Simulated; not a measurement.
Input and command of a calculation (plane waves; scalar-relativistic PAW potentials unless the input names others):

```yaml
crystal:
  lattice:
    - [3.8226545223, 0.0, 0.0]
    - [0.0, 12.1012931455, 0.0]
    - [0.0, 0.0, 3.9986059254]
  atoms:
    - { symbol: Ti, position: [0.5, 0.8433351452, 0.0] }
    - { symbol: Ti, position: [0.0, 0.6566648548, 0.0] }
    - { symbol: Ti, position: [0.0, 0.3433351452, 0.0] }
    - { symbol: Ti, position: [0.5, 0.1566648548, 0.0] }
    - { symbol: Al, position: [0.0, 0.0, 0.0] }
    - { symbol: Al, position: [0.5, 0.6725771232, 0.5] }
    - { symbol: Al, position: [0.0, 0.8274228768, 0.5] }
    - { symbol: Al, position: [0.5, 0.0, 0.5] }
    - { symbol: Al, position: [0.5, 0.5, 0.0] }
    - { symbol: Al, position: [0.0, 0.1725771232, 0.5] }
    - { symbol: Al, position: [0.5, 0.3274228768, 0.5] }
    - { symbol: Al, position: [0.0, 0.5, 0.5] }
basis:
  ecutwfc: 420
kpoints:
  mp_grid: { grid: [1, 1, 1] }
hamiltonian:
  xc: pbesol
scf:
  occupations: { method: gaussian, width: 0.1 }
  max_iter: 100
output:
  forces: true
  eigenvalues: true
  stress: true
```

```bash
dft run input.yaml --threads 1 --pin off --max-ram 2560MiB --backend cpu --events-out ev --progress --plain --runs-dir out
```

Abridged log:
```
Basis set: ecut = 420 eV, 3637 PW (Γ), exchange–correlation on 54×162×54 points (8 copies of the dense FFT grid, shifted against one another)
Bands: 48, of which v1, the nominal top of the filled ones, is band 36 counted from 1 (35 counted from 0)
Symmetry: 16 space group operations
k-points: 1
SCF iter   1: F=—  HF=-14084.360360 eV  |F-HF|=—  |Δ(HF+E_count)|=         —  Δρ=4.07e-2  dr2=2.74e0  ethr=1.77e-3  ⟨swp⟩=9.0  Hψ=227  notcnv=0
SCF iter   2: F=—  HF=-14084.039191 eV  |F-HF|=—  |Δ(HF+E_count)|=   3.21e-1  Δρ=2.20e-2  dr2=7.90e-1  ethr=1.77e-3  ⟨swp⟩=2.0  Hψ=67  notcnv=0  defer=1
SCF iter   3: F=—  HF=-14083.906207 eV  |F-HF|=—  |Δ(HF+E_count)|=   1.33e-1  Δρ=2.92e-3  dr2=1.78e-2  ethr=1.10e-3  ⟨swp⟩=2.0  Hψ=75  notcnv=0  defer=1
SCF iter   4: F=—  HF=-14083.903094 eV  |F-HF|=—  |Δ(HF+E_count)|=   3.11e-3  Δρ=7.99e-4  dr2=1.21e-3  ethr=2.48e-5  ⟨swp⟩=2.0  Hψ=66  notcnv=0
automatic band count: iteration 4 solves 47 bands in place of 48: the levels show a gap, and the empty bands left out lie too high to hold charge; the band table lists the bands solved (type scf.n_extra_bands for more)
SCF iter   5: F=—  HF=-14083.902887 eV  |F-HF|=—  |Δ(HF+E_count)|=   2.07e-4  Δρ=1.79e-4  dr2=6.71e-5  ethr=1.69e-6  ⟨swp⟩=2.0  Hψ=62  notcnv=0
SCF iter   6: F=—  HF=-14083.902967 eV  |F-HF|=—  |Δ(HF+E_count)|=   8.01e-5  Δρ=3.83e-5  dr2=2.09e-6  ethr=9.32e-8  ⟨swp⟩=2.0  Hψ=76  notcnv=0
SCF iter   7: F=—  HF=-14083.902967 eV  |F-HF|=—  |Δ(HF+E_count)|=   7.75e-7  Δρ=8.92e-6  dr2=1.55e-7  ethr=2.90e-9  ⟨swp⟩=2.0  Hψ=79  notcnv=0
SCF iter   8: F=-14083.902967 eV  HF=-14083.902967 eV  |F-HF|=3.78e-9  |Δ(HF+E_count)|=   3.02e-8  Δρ=1.85e-6  dr2=5.75e-9  ethr=1.39e-10  ⟨swp⟩=4.0  Hψ=147  notcnv=0
SCF 1 converged in 8 iterations: F = -14083.902967 eV  dr2 = 5.75e-9
SCF converged after 8 iterations
Free energy (F): -14083.902967 eV
Harris-Foulkes:  -14083.902967 eV  (|F-HF|=3.78e-9)
Internal energy: -14083.902886 eV  (E = F + TS)
E sigma→0 (E₀):  -14083.902926 eV
Entropy (-TS):   -0.000080 eV (-0.007 meV/atom)
Fermi energy:    10.793302 eV
--- Forces (eV/Å), atoms counted from 1 ---
  atom   1  Ti     0.00000000     1.48026917     0.00000000
  atom   2  Ti     0.00000000    -1.48026917     0.00000000
  atom   3  Ti     0.00000000     1.48026917     0.00000000
  atom   4  Ti     0.00000000    -1.48026917     0.00000000
  atom   5  Al     0.00000000     0.00000000     0.00000000
  atom   6  Al     0.00000000     2.12102950     0.00000000
  atom   7  Al     0.00000000    -2.12102950     0.00000000
  atom   8  Al     0.00000000     0.00000000     0.00000000
  atom   9  Al     0.00000000     0.00000000     0.00000000
  atom  10  Al     0.00000000     2.12102950     0.00000000
  atom  11  Al     0.00000000    -2.12102950     0.00000000
  atom  12  Al     0.00000000     0.00000000     0.00000000
--- Stress (GPa, compression-positive) ---
       13.804157       0.000000       0.000000
        0.000000     -16.249509       0.000000
        0.000000       0.000000      11.662935
  P = ⅓ Tr σ = 3.0725 GPa (30.725 kbar)
```

Question: What is wrong with this input?

Answer: The fault is one k-point for a small cell (kpoints.mp_grid.grid: [10, 4, 10] → [1, 1, 1], the first being the value of the sound run). Setting it back cures it. The run converged all the same, with an energy at zero smearing 1.1 eV/atom above the reference's, pressure 3.07 GPa, largest force 2.121 eV/Å, gap on the mesh 0.54 eV, so convergence alone doesn't show that an input is right. A reference run on usual settings, whose relaxation ended at this geometry, converged, and the end of its own relaxation has pressure 1.16 GPa, largest force 0.001 eV/Å, no gap on the mesh (its cell was held, or driven to that pressure on purpose).

Time: 0.71 s on 1 thread of Intel(R) Xeon(R) 6975P-C (Granite Rapids), on a shared host, peak memory 0.37 GiB.